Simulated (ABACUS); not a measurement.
# LaN (P4/nmm) in ABACUS: reference runs, part 2 of 2

ABACUS 3.10.1. The steps go on from the part before.

**3. Single point, PBEsol (atoms moved at random, drawn with an rms of 0.05 Å)**

File INPUT:

```
INPUT_PARAMETERS
suffix              LaN
calculation         scf
basis_type          pw
pseudo_dir          ./
symmetry            1
dft_functional      pbesol
ecutwfc             111
pseudo_rcut         7
nspin               1
nbands              20
ks_solver           dav
smearing_method     fd
smearing_sigma      0.00367493
scf_thr             1e-08
scf_nmax            100
mixing_type         broyden
mixing_beta         0.7
cal_force           1
cal_stress          1
kpar                4
```

File STRU:

```
ATOMIC_SPECIES
La 138.9055 La.upf
N 14.0070 N.upf

LATTICE_CONSTANT
1.8897261246

LATTICE_VECTORS
4.4584850000 0.0000000000 0.0000000000
0.0000000000 4.4584850000 0.0000000000
0.0000000000 0.0000000000 3.7561090000

ATOMIC_POSITIONS
Direct

La
0.0
2
-0.0024790000 0.5135590000 0.7303390000 1 1 1
0.4911220000 0.0010710000 0.2619720000 1 1 1

N
0.0
2
0.0023210000 0.0073420000 0.0088620000 1 1 1
0.4945280000 0.4884740000 0.0153790000 1 1 1
```

File KPT:

```
K_POINTS
0
Gamma
6 6 7 0 0 0
```

Potentials or basis: PseudoDojo NC SR 0.4.1 PBEsol standard, plane waves.

The run is started by

```
$ OMP_NUM_THREADS=1 mpirun -np 4 abacus > log
```

running log:

```text
ABACUS v3.10.1

               Atomic-orbital Based Ab-initio Computation at UStc

 ------------------------------------------------------------------------------------

 READING GENERAL INFORMATION
                           global_out_dir = OUT.LaN/
                           global_in_card = INPUT
                               pseudo_dir = ./
                              orbital_dir =
                                    DSIZE = 4
                                    GSIZE = 1

 READING UNITCELL INFORMATION
                                    ntype = 2
                  lattice constant (Bohr) = 1.88973
              lattice constant (Angstrom) = 1

 READING ATOM TYPE 1
                               atom label = La
                      L=0, number of zeta = 1
                      L=1, number of zeta = 1
                      L=2, number of zeta = 1
             number of atom for this type = 2

 READING ATOM TYPE 2
                               atom label = N
                      L=0, number of zeta = 1
                      L=1, number of zeta = 1
                      L=2, number of zeta = 1
             number of atom for this type = 2

                        TOTAL ATOM NUMBER = 4
DIRECT COORDINATES
    atom                   x                   y                   z     mag                  vx                  vy                  vz
taud_La1            0.9975210000        0.5135590000        0.7303390000  0.0000        0.0000000000        0.0000000000        0.0000000000
taud_La2            0.4911220000        0.0010710000        0.2619720000  0.0000        0.0000000000        0.0000000000        0.0000000000
taud_N1            0.0023210000        0.0073420000        0.0088620000  0.0000        0.0000000000        0.0000000000        0.0000000000
taud_N2            0.4945280000        0.4884740000        0.0153790000  0.0000        0.0000000000        0.0000000000        0.0000000000

                          Volume (Bohr^3) = 503.859
                             Volume (A^3) = 74.6642

 Lattice vectors: (Cartesian coordinate: in unit of a_0)
             +4.45848                  +0                  +0
                   +0            +4.45848                  +0
                   +0                  +0            +3.75611
 Reciprocal vectors: (Cartesian coordinate: in unit of 2 pi/a_0)
            +0.224291                  -0                  +0
                   -0           +0.224291                  -0
                   +0                  -0           +0.266233
 The esolver type has been set to : ksdft_pw

                PAO radial cut off (Bohr) = 7

 Read in pseudopotential file is La.upf
                     pseudopotential type = NC
          exchange-correlation functional = PBESOL
                 nonlocal core correction = 1
                        valence electrons = 11
                                     lmax = 3
                           number of zeta = 4
                     number of projectors = 8
                           L of projector = 0
                           L of projector = 0
                           L of projector = 1
                           L of projector = 1
                           L of projector = 2
                           L of projector = 2
                           L of projector = 3
                           L of projector = 3
                PAO radial cut off (Bohr) = 7

 Read in pseudopotential file is N.upf
                     pseudopotential type = NC
          exchange-correlation functional = PBESOL
                 nonlocal core correction = 1
                        valence electrons = 5
                                     lmax = 1
                           number of zeta = 2
                     number of projectors = 4
                           L of projector = 0
                           L of projector = 0
                           L of projector = 1
                           L of projector = 1
     initial pseudo atomic orbital number = 28

[... 98 lines left out ...]
       6  0.16666667  0.16666667  0.00000000  0.0079       7
[... 22 lines left out ...]
      29  0.33333333  0.16666667  0.14285714  0.0079      44
      30  0.50000000  0.16666667  0.14285714  0.0079      45
[... 98 further k points ...]

                               nkstot now = 128
[... K-POINTS DIRECT COORDINATES: 128 rows ...]

           k-point number in this process = 32
       minimum distributed K point number = 32
[... stars of the k points ...]

[... K-POINTS CARTESIAN COORDINATES: 32 rows ...]

[... K-POINTS DIRECT COORDINATES: 32 rows ...]

 SETUP PLANE WAVES FOR WAVE FUNCTIONS
     energy cutoff for wavefunc (unit:Ry) = 111
              fft grid for wave functions = [ 60, 60, 48 ]
                    number of plane waves = 11489
                         number of sticks = 681

 PARALLEL PW FOR WAVE FUNCTIONS
     PROC   COLUMNS(POT)             PW
        1            681          11489
 --------------- sum -------------------
        1            681          11489

 SETUP NONLOCAL PSEUDOPOTENTIALS IN PLANE WAVE BASIS
 La non-local projectors:
 projector 1 L=0
 projector 2 L=0
 projector 3 L=1
 projector 4 L=1
 projector 5 L=2
 projector 6 L=2
 projector 7 L=3
 projector 8 L=3
 N non-local projectors:
 projector 1 L=0
 projector 2 L=0
 projector 3 L=1
 projector 4 L=1
      TOTAL NUMBER OF NONLOCAL PROJECTORS = 80

 Init Non-Local PseudoPotential table :
 Init Non-Local-Pseudopotential done.

                                     npwx = 9995

 Make real space PAO into reciprocal space.
       max mesh points in Pseudopotential = 701
     dq(describe PAO in reciprocal space) = 0.01
                                    max q = 1269

 number of pseudo atomic orbitals for La is 4
WARNING: norm of atomic wavefunction # 2 of atomic type La is 0.999998, renormalized
WARNING: norm of atomic wavefunction # 3 of atomic type La is 0.993414, renormalized
WARNING: norm of atomic wavefunction # 4 of atomic type La is 0.969023, renormalized

 number of pseudo atomic orbitals for N is 2
WARNING: norm of atomic wavefunction # 2 of atomic type N is 0.999902, renormalized

 -------------------------------------------
 SELF-CONSISTENT
 -------------------------------------------
                                 init_chg = atomic

 PW ALGORITHM --------------- ION=   1  ELEC=   1--------------------------------

 Density error is 1.91687122696
                          Error Threshold = 0.01
----------------------------------------------------------
     Energy           Rydberg                 eV
----------------------------------------------------------
 E_KohnSham     -181.1945726932      -2465.2786353030
 E_Harris       -176.8357718646      -2405.9741075872
 E_Fermi        0.7817769320         10.6366208403
----------------------------------------------------------
[... 111 lines left out ...]
 Density error is 1.62095033265e-09
                          Error Threshold = 8.27308300723e-11
----------------------------------------------------------
     Energy           Rydberg                 eV
----------------------------------------------------------
 E_KohnSham     -182.1672052974      -2478.5119807802
 E_KS(sigma->0) -182.1672052972      -2478.5119807780
 E_Harris       -182.1672073890      -2478.5120092382
 E_band         0.6166110366         8.3894235474
 E_one_elec     -2.2411651194        -30.4926157829
 E_Hartree      20.7096504332        281.7692494799
 E_xc           -45.5693255837       -620.0024819553
 E_Ewald        -155.0663650272      -2109.7861325176
 E_entropy(-TS) -0.0000000003        -0.0000000044
 E_descf        0.0000000000         0.0000000000
 E_exx          0.0000000000         0.0000000000
 E_Fermi        0.9292289847         12.6428089393
----------------------------------------------------------

 charge density convergence is achieved
 final etot is -2478.5119808 eV
 EFERMI = 12.642808939 eV

 STATE ENERGY(eV) AND OCCUPATIONS    NSPIN == 1
 1/32 kpoint (Cartesian) = 0.0000 0.0000 0.0000 (9995 pws)
       1       -19.5341     0.00793651
       2       -19.0598     0.00793651
       3       -3.83837     0.00793651
       4       -3.82073     0.00793651
       5       -3.63432     0.00793651
       6       -2.60861     0.00793651
[... 122 lines left out ...]
      19        14.3115    5.08428e-17
      20        14.4957    1.27887e-18

[... levels at 26 further k points ...]

------------------------------------------------------------------------------------------
 TOTAL-FORCE (eV/Angstrom)
------------------------------------------------------------------------------------------
                       La1        -0.0678240176        -0.4667798876         0.6506138750
                       La2         0.2066049511         0.1973952679         0.0039561277
                        N1        -0.2024507034        -0.2768325983        -0.2999944160
                        N2         0.0636697699         0.5462172180        -0.3545755867
------------------------------------------------------------------------------------------

----------------------------------------------------------------
 TOTAL-STRESS (KBAR)
----------------------------------------------------------------
       -53.8004269990         1.2250015396         4.6604734403
         1.2250015396       -48.5038580785         5.8367893977
         4.6604734403         5.8367893977       -44.6597920671
----------------------------------------------------------------
 TOTAL-PRESSURE: -48.988026 KBAR

 --------------------------------------------
 !FINAL_ETOT_IS -2478.5119807802152536 eV
 --------------------------------------------
```

Results:

| Quantity | Value |
| --- | --- |
| Free energy | -2478.5120 eV |
| Pressure | -4.9 GPa |
| Largest force | 0.804 eV/Å |
| Band gap on the k mesh | 1.64 eV, indirect (least direct gap 1.88 eV) |

Forces on the atoms (eV/Å):
```
La  -0.068 -0.467  0.651
La   0.207  0.197  0.004
N   -0.202 -0.277 -0.300
N    0.064  0.546 -0.355
```

Stress tensor (GPa, compression positive):
```
-5.38  0.12  0.47
 0.12 -4.85  0.58
 0.47  0.58 -4.47
```

Caveat: there are fewer bands than atomic start orbitals, so a level may be missed at k points of high symmetry; spin-orbit coupling is left out, which moves the levels of the heavy elements; an odd mesh through Γ misses points on the zone boundary, where band edges often lie.
